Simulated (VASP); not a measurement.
TaRu: relaxation of cell and atoms with PBEsol

TaRu:

```
Ta Ru
1.0
     3.17367    0.00000    0.00000
     0.00000    3.17367    0.00000
     0.00000    0.00000    3.17367
Ta Ru
1 1
Direct
  0.50000 0.50000 0.50000
  0.00000 0.00000 0.00000
```

- Program: VASP 6.6.1
- Task: relaxation of cell and atoms
- Functional: PBEsol
- Potentials or basis: VASP PAW PBE potentials, release 64 (Ta_pv, Ru_pv)
- Cutoff: 600 eV
- k mesh: 14 × 14 × 14
- Occupations: gaussian, width 0.1 eV
- Spin: no spin polarisation
- Dipole correction: no
- Further INCAR settings: ALGO = Normal; EDIFF = 1e-06; IBRION = 2; EDIFFG = -0.005; NSW = 70; ISIF = 3

| Property | Result |
| --- | --- |
| Relaxed volume | 15.49 Å³/atom |
| Relaxed cell | a = 3.141 Å, b = 3.141 Å, c = 3.141 Å, α = 90.00°, β = 90.00°, γ = 90.00° |
| Space group after relaxing (to 0.05 Å) | Pm-3m (No. 221) |
| Energy gained by relaxing | 12.8 meV/atom |
| Ionic steps | 4 |
| Pressure after relaxing | 0.0 GPa |
| Band gap on the k mesh | none (metal or under the smearing width) |

Step by step:
| step | energy change (eV) | largest force (eV/Å) | pressure (GPa) | volume (Å³) |
| --- | --- | --- | --- | --- |
| 1 | 0.0000 | 0.0000 | -8.03 | 31.97 |
| 2 | 0.1859 | 0.0000 | 28.44 | 28.40 |
| 3 | -0.0256 | 0.0000 | -0.31 | 31.01 |
| 4 | -0.0256 | 0.0000 | -0.01 | 30.97 |

Final structure:
```cif
data_structure
_symmetry_space_group_name_H-M 'P 1'
_symmetry_Int_Tables_number 1
_cell_length_a 3.1405
_cell_length_b 3.1405
_cell_length_c 3.1405
_cell_angle_alpha 90.000
_cell_angle_beta 90.000
_cell_angle_gamma 90.000
_cell_volume 30.97
loop_
_atom_site_label
_atom_site_type_symbol
_atom_site_fract_x
_atom_site_fract_y
_atom_site_fract_z
_atom_site_occupancy
Ta1 Ta 0.50000 0.50000 0.50000 1
Ru1 Ru 0.00000 0.00000 0.00000 1
```

Levels at points of the mesh, in eV from the Fermi level:
| k point | band 10 | band 11 | band 12 | band 13 | band 14 | band 15 |
| --- | --- | --- | --- | --- | --- | --- |
| (0.00, 0.00, 0.00) | -2.49 | -2.49 | -2.49 | 1.01 | 1.01 | 4.23 |
| (0.50, 0.00, 0.00) | -2.54 | -2.47 | -2.47 | -1.45 | -0.08 | -0.08 |
| (0.50, 0.50, 0.00) | -4.27 | -0.38 | 0.09 | 0.58 | 0.58 | 1.67 |
| (0.50, 0.50, 0.50) | -3.10 | -3.10 | -3.10 | -0.30 | -0.30 | 4.43 |

It took 2.5 min on 1 thread of Intel(R) Xeon(R) 6975P-C (Granite Rapids), with other jobs on the host, peak memory 0.22 GiB.

Caveat: the PAW data sets were made with another functional, which shifts forces and pressure a little. Spin-orbit coupling is left out, which matters for the levels of Ta.
